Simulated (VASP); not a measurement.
# CoO: energy and pressure at two fixed cells

CoO, R3m (no. 160), 2 atoms in the cell. RPBE; PAW potentials Co, O (PBE set).

The cell is changed on purpose: last atom moved by 0.05 Å along a1+a2+a3.

Second cell: the displaced cell, volume scaled by 1.03.

## Input

INCAR:
```
SYSTEM = CoO
ADDGRID = .TRUE.
ALGO = Normal
EDIFF = 1E-8
ENCUT = 1200
GGA = RP
GGA_COMPAT = .FALSE.
ISIF = 2
ISMEAR = 0
ISPIN = 2
KPAR = 4
LASPH = .TRUE.
LCHARG = .FALSE.
LMAXMIX = 4
LORBIT = 11
LREAL = .FALSE.
LWAVE = .FALSE.
MAGMOM = 2 0
NBANDS = 18
NELM = 150
PREC = Accurate
SIGMA = 0.02
```

KPOINTS:
```
Automatic mesh
0
Gamma
  10 10 10
  0 0 0
```

POSCAR.step1:
```
CoO
1.0
    0.0000000000      2.1526053330      2.1526053330
    2.1526053330      0.0000000000      2.1526053330
    2.1526053330      2.1526053330      0.0000000000
Co O
1 1
Direct
    0.0000000000      0.0000000000      0.0000000000
    0.5067716400      0.5067716400      0.5067716400
```

POSCAR.step2:
```
CoO
1.0
    0.0000000000      2.1315000000      2.1315000000
    2.1315000000      0.0000000000      2.1315000000
    2.1315000000      2.1315000000      0.0000000000
Co O
1 1
Direct
    0.0000000000      0.0000000000      0.0000000000
    0.5067716400      0.5067716400      0.5067716400
```

Commands (each step's output is kept before the next begins):
```
cat potpaw_PBE.64/Co/POTCAR potpaw_PBE.64/O/POTCAR > POTCAR
cp POSCAR.step1 POSCAR
mpirun -np 4 vasp_std > vasp.out
rm WAVECAR CHG
cp POSCAR.step2 POSCAR
mpirun -np 4 vasp_std > vasp.out
```

## Result

- Energy of the cell in POSCAR.step1 less that of the cell in POSCAR.step2 (eV/atom): -0.0028
- Pressure on the cell in POSCAR.step2 (GPa): 3.9
- Gap of the cell in POSCAR.step2 on the mesh (eV): 0.00
- Moment (μB/cell): 2.95

POSCAR.step1 is the displaced cell, volume scaled by 1.03; POSCAR.step2 is the given cell with its last atom moved by 0.05 A along a1+a2+a3, and the other values belong to it.

Limits: Only one ferromagnetic start was run, so another order may lie lower, and runs that end with different moments don't compare functionals or settings alone; semilocal functionals, and a ferromagnetic order set by the start, often leave transition-metal compounds without the gap that they have; one atom is displaced by 0.05 Å on purpose; pressure, forces and gap belong to that cell (POSCAR.step2), and the energy difference is that of POSCAR.step1 less this one.

VASP 6.6.1 took 274 s on 4 cores (Intel Xeon Platinum 8488C (Sapphire Rapids)), a shared host.
